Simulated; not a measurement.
# SnS (Fm-3m): reference runs

Reference runs on SnS: the cell as given.

Program: an electronic-structure code. These are calculated values, not measurements. Logs are shortened: lines on timing, memory, paths and dates and some standing lists are left out, and cuts for length are marked.

## 1. Starting point

Symmetry: Fm-3m, No. 225, cubic system. The conventional cell has a = 5.800 Å, b = 5.800 Å, c = 5.800 Å, α = 90.00°, β = 90.00°, γ = 90.00°. Sn (site symmetry m-3m) has 6 S at 2.90 Å as nearest neighbours. Around S (site symmetry m-3m) lie 6 Sn at 2.90 Å.

Measurements of this composition are mostly on another form, of space group No. 62.

## 2. Single point, PBEsol

The input, input.yaml:

```yaml
crystal:
  lattice:
    - [0.0, 2.9, 2.9]
    - [2.9, 0.0, 2.9]
    - [2.9, 2.9, 0.0]
  atoms:
    - { symbol: Sn, position: [0.5, 0.5, 0.5] }
    - { symbol: S, position: [0.0, 0.0, 0.0] }
hamiltonian:
  xc: pbesol
  pseudopotentials: { kind: paw }
kpoints:
  mp_grid: { grid: [8, 8, 8] }
scf:
  occupations: { method: fermi_dirac, width: 0.05 }
output:
  forces: true
  stress: true
  eigenvalues: true
```

Potentials or basis: built-in PAW.

The run is started by

```bash
$ dft run input.yaml --threads 2 --pin off --max-ram 5632MiB --backend cpu --events-out ev --progress --plain --runs-dir out
```

What it wrote:

```text
Warning: RAYON_NUM_THREADS=2 ignored (pool sized by the plan → 2); use --threads N
Engine: dft, x86_64-unknown-linux-gnu
Pseudopotentials: kind: paw
Pseudopotential: Sn, paw, valence charge 14, recommended cutoff 420 eV (normal), Sn.paw
Pseudopotential: S, paw, valence charge 6, recommended cutoff 420 eV (normal), S.paw
Functional definition: PBEsol
  exchange = pbesol_x
  correlation = pbesol_c
Crystal: 2 atoms, lattice volume = 48.778 Å³
Basis set: ecut = 420 eV, 941 PW (Γ), exchange–correlation on 60×60×60 points (8 copies of the dense FFT grid, shifted against one another)
Bands: 14, of which v1, the nominal top of the filled ones, is band 10 counted from 1 (9 counted from 0)
Symmetry: 48 space group operations
Space group: Fm-3m (ITA 225), of the structure as read, at distance tolerance 3.7e-5 Å
k-points: 29 of 512
Non-local potential: Sn, projectors of the file, l = 0: 2, l = 1: 2, l = 2: 2, l = 3: 2
Non-local potential: S, projectors of the file, l = 0: 2, l = 1: 2, l = 2: 2
PAW form: soft (Blöchl's): semilocal exchange-correlation on the pseudo side does not see the compensation charge
PAW frozen core: Sn, regenerated for the run's functional, and the local potential with it (the file was generated under x = pbe(κ = 0.804, μ = 0.2195149727645171), c = pbe(β = 0.06672455060314922))
PAW frozen core: S, regenerated for the run's functional, and the local potential with it (the file was generated under x = pbe(κ = 0.804, μ = 0.2195149727645171), c = pbe(β = 0.06672455060314922))
PAW one-centre angular grid: Sn, 590 points (default); XC on 64 Gauss nodes
PAW one-centre angular grid: S, 110 points (default); XC on 64 Gauss nodes
Initial density: superposition of atomic densities (neutral atoms: chi_scale 0, normalization atom), corrected by the library's trained network
Initial wavefunctions: pseudopotential atomic-orbital guess
Functional: x = pbesol(κ = 0.804, μ = 0.12345679012345678), c = pbesol(β = 0.046)
SCF iter   1: F=—  HF=-6835.565786 eV  |F-HF|=—  |Δ(HF+E_count)|=         —  Δρ=4.81e-3  dr2=1.99e-2  ethr=1.77e-3  ⟨swp⟩=5.8  Hψ=2329  notcnv=0
preconditioner: auto → none  [insulator: Δε(μ)=0.680 eV  Ē_g=17.456 eV  σ=0.050 eV  W_gap=1.00  n_scr=14 (ndim 8)  ℏωp=23.8 eV  f_vac=0.000  D(μ)=0.00/eV (n_scr^D=0)  ε∞_Penn≈2.9]
SCF iter   2: F=—  HF=-6835.559109 eV  |F-HF|=—  |Δ(HF+E_count)|=   6.68e-3  Δρ=1.91e-3  dr2=3.43e-3  ethr=9.95e-5  ⟨swp⟩=2.1  Hψ=763  notcnv=0
SCF iter   3: F=—  HF=-6835.558183 eV  |F-HF|=—  |Δ(HF+E_count)|=   9.27e-4  Δρ=3.03e-4  dr2=5.85e-5  ethr=1.72e-5  ⟨swp⟩=2.1  Hψ=509  notcnv=0
SCF iter   4: F=—  HF=-6835.558175 eV  |F-HF|=—  |Δ(HF+E_count)|=   7.83e-6  Δρ=5.57e-5  dr2=1.69e-6  ethr=2.93e-7  ⟨swp⟩=3.0  Hψ=712  notcnv=0
SCF iter   5: F=—  HF=-6835.558174 eV  |F-HF|=—  |Δ(HF+E_count)|=   8.50e-7  Δρ=2.42e-5  dr2=3.06e-7  ethr=8.43e-9  ⟨swp⟩=2.0  Hψ=696  notcnv=0
SCF iter   6: F=-6835.558174 eV  HF=-6835.558174 eV  |F-HF|=1.01e-8  |Δ(HF+E_count)|=   1.67e-7  Δρ=4.67e-6  dr2=1.03e-8  ethr=5.00e-10  ⟨swp⟩=6.2  Hψ=1933  notcnv=0
SCF 1 converged in 6 iterations: F = -6835.558174 eV  dr2 = 1.03e-8
SCF converged after 6 iterations
Free energy (F): -6835.558174 eV
Harris-Foulkes:  -6835.558174 eV  (|F-HF|=1.01e-8)
Internal energy: -6835.558132 eV  (E = F + TS)
E sigma→0 (E₀):  -6835.558153 eV
Entropy (-TS):   -0.000042 eV (-0.021 meV/atom)
Fermi energy:    8.744213 eV
--- Per-component energies (eV) ---
  E_band       = -102.600747
  E_kinetic    = 290.816869
  E_local      = -1057.694446  (includes V_loc(G=0)·N_el)
  E_nonlocal   = -2.374916
  E_hartree    = 602.114888
  E_xc         = -475.949834
  E_vxc        = -184.586472  (∫ρ·V_xc dr)
  E_paw        = -4645.149638  (= ΣΔE_a)
  E_vpaw       = -352.986876  (= ΣTr[D̂ρ^β])
  E_aug_tail   = 0.000001  (compensation charges beyond the density's cutoff)
  E_ewald      = -1547.667846
  E_core_change = 0.346789  (= ΣΔE_core)
  E_smearing   = -0.000042  (= −TS)
  E_closure    = -0.000000  (closes the sum)
  Σ components = -6835.558174   (vs F -6835.558174, Δ=0.00e0)
--- Forces (eV/Å), atoms counted from 1 ---
  atom   1  Sn     0.00000000    -0.00000000    -0.00000000
  atom   2  S     -0.00000000     0.00000000     0.00000000
  max |Σ_I F_I| component: 2.04e-29 eV/Å
--- Stress (GPa, compression-positive) ---
       -1.812576       0.000000      -0.000000
        0.000000      -1.812576       0.000000
        0.000000      -0.000000      -1.812576
  P = ⅓ Tr σ = -1.8126 GPa (-18.126 kbar)
--- Band table (eV; the first three rows and the last of 29) ---
  k-point 0: bands = ["-13.0148", "-13.0148", "-13.0148", "-13.0088", "-13.0088", "-5.4738", "3.6836", "5.9494", "5.9494", "5.9494", "13.3206", "13.3206", "13.3206", "14.3885"]
  k-point 1: bands = ["-13.0142", "-13.0136", "-13.0136", "-13.0087", "-13.0087", "-5.3463", "2.9638", "5.9675", "5.9675", "6.5450", "12.2150", "12.4336", "12.4336", "14.5489"]
  k-point 2: bands = ["-13.0160", "-13.0160", "-13.0130", "-13.0031", "-13.0031", "-4.9980", "1.7305", "6.0277", "6.0277", "7.4259", "10.7783", "11.1748", "11.1749", "14.8388"]
  k-point 28: bands = ["-13.0361", "-13.0068", "-13.0068", "-13.0064", "-12.9878", "-3.9609", "1.5446", "3.4388", "3.4388", "7.4766", "10.2388", "12.9039", "12.9039", "16.1224"]
```

It took 2.4 s on 2 threads of AMD EPYC 7R43 (Zen 3), shared host; peak memory 0.36 GiB.

Results:

```
Free energy            : -6835.5582 eV
Pressure               : -1.8 GPa
Band gap on the k mesh : 0.66 eV, indirect (least direct gap 0.72 eV)
```

Caveat: spin-orbit coupling is left out, which moves the levels of the heavy elements; the PAW data sets come from PBE, with cores solved anew for the run's functional, which leaves a small shift of forces and pressure. A k mesh can miss the band edges.
